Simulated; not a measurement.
input.yaml

```yaml
crystal:
  lattice:
    - [6.604261, -0.841875, -0.202227]
    - [-0.843379, 7.33401, 0.018184]
    - [-0.238646, 0.042349, 6.031147]
  atoms:
    - { symbol: Pd, position: [0.2695778122, 0.4321843984, 0.9525072924] }
    - { symbol: Pd, position: [0.7351798135, 0.599522402, 0.2768495646] }
    - { symbol: Pd, position: [0.8182559087, 0.8479393993, 0.7061517975] }
    - { symbol: Pd, position: [0.5316490978, 0.9070349346, 0.344963432] }
    - { symbol: Pd, position: [0.6690285205, 0.4524116362, 0.7092362948] }
    - { symbol: Pd, position: [0.2436326298, 0.9114777393, 0.9106847547] }
    - { symbol: Pb, position: [0.9037675987, 0.2333060076, 0.5285974807] }
    - { symbol: Pb, position: [0.0907583758, 0.8585345611, 0.3862543696] }
    - { symbol: Pb, position: [0.3407939965, 0.5210229208, 0.4388402158] }
    - { symbol: Pb, position: [0.5677258902, 0.2318223958, 0.0927530776] }
    - { symbol: Se, position: [0.4357702526, 0.1361181244, 0.6153906647] }
    - { symbol: Se, position: [0.0107394764, 0.1278632237, 0.9915941617] }
    - { symbol: Se, position: [0.5239021643, 0.7422103359, 0.9648783091] }
    - { symbol: Se, position: [0.9743650595, 0.6011785181, 0.96241796] }
basis:
  ecutwfc: 420
kpoints:
  mp_grid: { grid: [4, 4, 4] }
hamiltonian:
  xc: pbesol
scf:
  occupations: { method: gaussian, width: 0.1 }
  n_extra_bands: 8
output:
  forces: true
  stress: true
  eigenvalues: true
  populations: true
  dos:
    method: { smearing: { sigma: 0.1, scheme: gaussian } }
    projected: true
    de: 0.02
```

Launched with
```bash
dft run input.yaml --threads 2 --pin off --max-ram 4096MiB --backend cpu --events-out ev --progress --plain --runs-dir out
```

Method: DFT PBEsol, scalar-relativistic, plane waves, PAW.

Part of what the program printed, abridged:

```
scf.n_extra_bands = 8 over 114 filled bands (N_el = 228.0): the run solves 122 bands
Pseudopotentials: kind: paw
Pseudopotential: Pd, paw, valence charge 18, recommended cutoff 420 eV (normal)
Pseudopotential: Pb, paw, valence charge 14, recommended cutoff 420 eV (normal)
Pseudopotential: Se, paw, valence charge 16, recommended cutoff 420 eV (normal)
Functional definition: PBEsol
Crystal: 14 atoms, lattice volume = 287.493 Å³
Basis set: ecut = 420 eV, 5629 PW (Γ), exchange–correlation on 90×100×90 points (8 copies of the dense FFT grid, shifted against one another)
Bands: 122, of which v1, the nominal top of the filled ones, is band 114 counted from 1 (113 counted from 0)
Symmetry: 1 space group operations
Space group: P1 (ITA 1), of the structure as read, at distance tolerance 6.6e-5 Å
k-points: 36 of 64 (time reversal used)
Initial density: superposition of atomic densities (neutral atoms: chi_scale 0, normalization atom), corrected by the library's trained network
Initial wavefunctions: pseudopotential atomic-orbital guess
Functional: x = pbesol(κ = 0.804, μ = 0.12345679), c = pbesol(β = 0.046)
SCF iter   1: F=—  HF=-110159.968288 eV  |F-HF|=—  |Δ(HF+E_count)|=         —  Δρ=8.41e-3  dr2=2.51e-1  ethr=1.77e-3  ⟨swp⟩=6.0  Hψ=16782  notcnv=0
SCF iter   2: F=—  HF=-110159.929887 eV  |F-HF|=—  |Δ(HF+E_count)|=   3.84e-2  Δρ=3.13e-3  dr2=4.30e-2  ethr=1.10e-4  ⟨swp⟩=2.2  Hψ=8848  notcnv=0
SCF iter   3: F=—  HF=-110159.922952 eV  |F-HF|=—  |Δ(HF+E_count)|=   6.94e-3  Δρ=9.53e-4  dr2=6.74e-3  ethr=1.89e-5  ⟨swp⟩=2.0  Hψ=5385  notcnv=0
SCF iter   4: F=—  HF=-110159.921892 eV  |F-HF|=—  |Δ(HF+E_count)|=   1.06e-3  Δρ=2.40e-4  dr2=6.24e-4  ethr=2.96e-6  ⟨swp⟩=2.0  Hψ=5917  notcnv=0
SCF iter   5: F=—  HF=-110159.921780 eV  |F-HF|=—  |Δ(HF+E_count)|=   1.12e-4  Δρ=1.13e-4  dr2=1.30e-4  ethr=2.74e-7  ⟨swp⟩=2.0  Hψ=7579  notcnv=0
SCF iter   6: F=—  HF=-110159.921750 eV  |F-HF|=—  |Δ(HF+E_count)|=   2.97e-5  Δρ=5.57e-5  dr2=2.42e-5  ethr=5.68e-8  ⟨swp⟩=2.0  Hψ=7581  notcnv=0
SCF iter   7: F=—  HF=-110159.921791 eV  |F-HF|=—  |Δ(HF+E_count)|=   4.06e-5  Δρ=1.71e-5  dr2=2.68e-6  ethr=1.06e-8  ⟨swp⟩=2.0  Hψ=5919  notcnv=0
SCF iter   8: F=—  HF=-110159.921791 eV  |F-HF|=—  |Δ(HF+E_count)|=   3.13e-7  Δρ=7.68e-6  dr2=2.98e-7  ethr=1.18e-9  ⟨swp⟩=2.0  Hψ=6012  notcnv=0
SCF iter   9: F=-110159.921791 eV  HF=-110159.921791 eV  |F-HF|=4.32e-8  |Δ(HF+E_count)|=   3.02e-8  Δρ=3.59e-6  dr2=6.13e-8  ethr=4.39e-11  ⟨swp⟩=9.0  Hψ=18931  notcnv=0
SCF 1 converged in 9 iterations: F = -110159.921791 eV  dr2 = 6.13e-8
SCF converged after 9 iterations
Free energy (F): -110159.921791 eV
Harris-Foulkes:  -110159.921791 eV  (|F-HF|=4.32e-8)
Internal energy: -110159.896798 eV  (E = F + TS)
E sigma→0 (E₀):  -110159.909294 eV
Entropy (-TS):   -0.024992 eV (-1.785 meV/atom)
Fermi energy:    13.921078 eV
--- Per-component energies (eV) ---
  E_band       = -2692.810827
  E_kinetic    = 4725.283458
  E_local      = -27549.548145  (includes V_loc(G=0)·N_el)
  E_nonlocal   = 365.784292
  E_hartree    = 12214.285509
  E_xc         = -2296.714252
  E_vxc        = -2192.490429  (∫ρ·V_xc dr)
  E_paw        = -70617.039619  (= ΣΔE_a)
  E_vpaw       = -2470.412752  (= ΣTr[D̂ρ^β])
  E_aug_tail   = -0.000990  (compensation charges beyond the density's cutoff)
  E_ewald      = -27008.044464
  E_core_change = 6.097413  (= ΣΔE_core)
  E_smearing   = -0.024992  (= −TS)
--- Forces (eV/Å), atoms counted from 1 ---
  atom   1  Pd     0.12031731    -0.13006151     0.09357738
  atom   2  Pd    -0.17342126    -0.04731429     0.06332370
  atom   3  Pd    -0.00420438    -0.04608815    -0.12004370
  atom   4  Pd     0.02334702    -0.01242294    -0.04816241
  atom   5  Pd    -0.08141010     0.12130461     0.00474048
  atom   6  Pd    -0.02379942     0.20951026     0.10664111
  atom   7  Pb     0.03358920     0.02033326     0.04211333
  atom   8  Pb     0.12643661     0.00154822    -0.07039729
  atom   9  Pb    -0.10553776     0.12850500     0.06498440
  atom  10  Pb     0.03608541     0.10564760     0.05585129
  atom  11  Se    -0.05092634    -0.28864299    -0.11696088
  atom  12  Se     0.07256066    -0.13301377    -0.03174344
  atom  13  Se    -0.07039826     0.02687328     0.04600155
  atom  14  Se     0.09738049     0.04380951    -0.08993763
--- Stress (GPa, compression-positive) ---
        0.823556      -0.342435      -0.159565
       -0.342435       0.302933       0.041940
       -0.159565       0.041939      -0.148806
  P = ⅓ Tr σ = 0.3259 GPa (3.259 kbar)
--- Band table (eV; the first three rows and the last of 36) ---
  k-point 0: bands = ["-70.5595", "-70.5419", "-70.5083", "-70.3363", "-70.2915", "-70.2100", "-36.4579", "-36.4414", "-36.4253", "-36.3692", "-36.3423", "-36.2855", "-36.2426", "-36.2263", "-36.1799", "-36.1613", "-36.1482", "-36.0856", "-36.0833", "-36.0565", "-36.0403", "-35.9902", "-35.9699", "-35.9042", "-34.7019", "-34.6996", "-34.6781", "-34.6629", "-34.6600", "-34.5456", "-34.5437", "-34.5269", "-34.5255", "-34.5228", "-34.5085", "-34.5055", "-34.4739", "-34.4459", "-34.4356", "-34.2540", "-34.2497", "-34.2396", "-34.2176", "-34.2154", "-3.1878", "-3.1728", "-3.1384", "-3.1086", "-3.0713", "-3.0628", "-3.0489", "-3.0405", "-3.0274", "-3.0170", "-3.0107", "-3.0033", "-2.9844", "-2.968 ...
  k-point 1: bands = ["-70.5595", "-70.5419", "-70.5083", "-70.3363", "-70.2915", "-70.2100", "-36.4578", "-36.4415", "-36.4253", "-36.3692", "-36.3422", "-36.2855", "-36.2421", "-36.2263", "-36.1802", "-36.1616", "-36.1481", "-36.0856", "-36.0835", "-36.0563", "-36.0402", "-35.9902", "-35.9699", "-35.9045", "-34.7019", "-34.6996", "-34.6781", "-34.6629", "-34.6600", "-34.5456", "-34.5437", "-34.5269", "-34.5255", "-34.5228", "-34.5085", "-34.5055", "-34.4739", "-34.4459", "-34.4356", "-34.2540", "-34.2497", "-34.2396", "-34.2176", "-34.2154", "-3.1881", "-3.1720", "-3.1234", "-3.1111", "-3.0695", "-3.0583", "-3.0484", "-3.0386", "-3.0328", "-3.0198", "-3.0120", "-3.0022", "-2.9869", "-2.967 ...
  k-point 2: bands = ["-70.5595", "-70.5419", "-70.5083", "-70.3363", "-70.2915", "-70.2100", "-36.4578", "-36.4415", "-36.4253", "-36.3692", "-36.3422", "-36.2855", "-36.2416", "-36.2263", "-36.1804", "-36.1618", "-36.1480", "-36.0856", "-36.0836", "-36.0562", "-36.0400", "-35.9902", "-35.9699", "-35.9049", "-34.7019", "-34.6996", "-34.6781", "-34.6629", "-34.6600", "-34.5456", "-34.5437", "-34.5269", "-34.5255", "-34.5228", "-34.5085", "-34.5055", "-34.4739", "-34.4459", "-34.4356", "-34.2540", "-34.2497", "-34.2396", "-34.2176", "-34.2154", "-3.1824", "-3.1741", "-3.1151", "-3.1099", "-3.0698", "-3.0531", "-3.0476", "-3.0409", "-3.0304", "-3.0244", "-3.0133", "-3.0044", "-2.9867", "-2.967 ...
  k-point 35: bands = ["-70.5595", "-70.5419", "-70.5083", "-70.3363", "-70.2915", "-70.2100", "-36.4578", "-36.4414", "-36.4253", "-36.3692", "-36.3422", "-36.2855", "-36.2416", "-36.2263", "-36.1804", "-36.1614", "-36.1480", "-36.0856", "-36.0833", "-36.0571", "-36.0407", "-35.9903", "-35.9699", "-35.9042", "-34.7019", "-34.6996", "-34.6781", "-34.6629", "-34.6600", "-34.5456", "-34.5437", "-34.5269", "-34.5255", "-34.5228", "-34.5085", "-34.5055", "-34.4739", "-34.4459", "-34.4356", "-34.2540", "-34.2497", "-34.2396", "-34.2176", "-34.2154", "-3.2007", "-3.1387", "-3.1258", "-3.1139", "-3.0748", "-3.0640", "-3.0514", "-3.0411", "-3.0262", "-3.0216", "-3.0074", "-2.9963", "-2.9891", "-2.96 ...
--- Löwdin populations: 14 sites ---
  site symbol q [e]
     0     Pd     17.2655
     1     Pd     17.3547
     2     Pd     17.3481
     3     Pd     17.3384
     4     Pd     17.3127
     5     Pd     17.2448
     6     Pb     14.0744
     7     Pb     14.2482
     8     Pb     14.4178
     9     Pb     14.2621
    10     Se     16.2958
    11     Se     16.4137
    12     Se     16.5127
    13     Se     16.5259
  spilling = 0.006076 (of n_electrons = 228.000000)
```

The calculation finished and met its thresholds.

Time: 2.6 min on 2 threads of AMD EPYC 7R43 64-Core Processor (Zen 3), with other jobs on the host, peak memory 1.3 GiB.

The k mesh is coarse. Spin-orbit coupling is left out, which matters for the bands of heavy elements.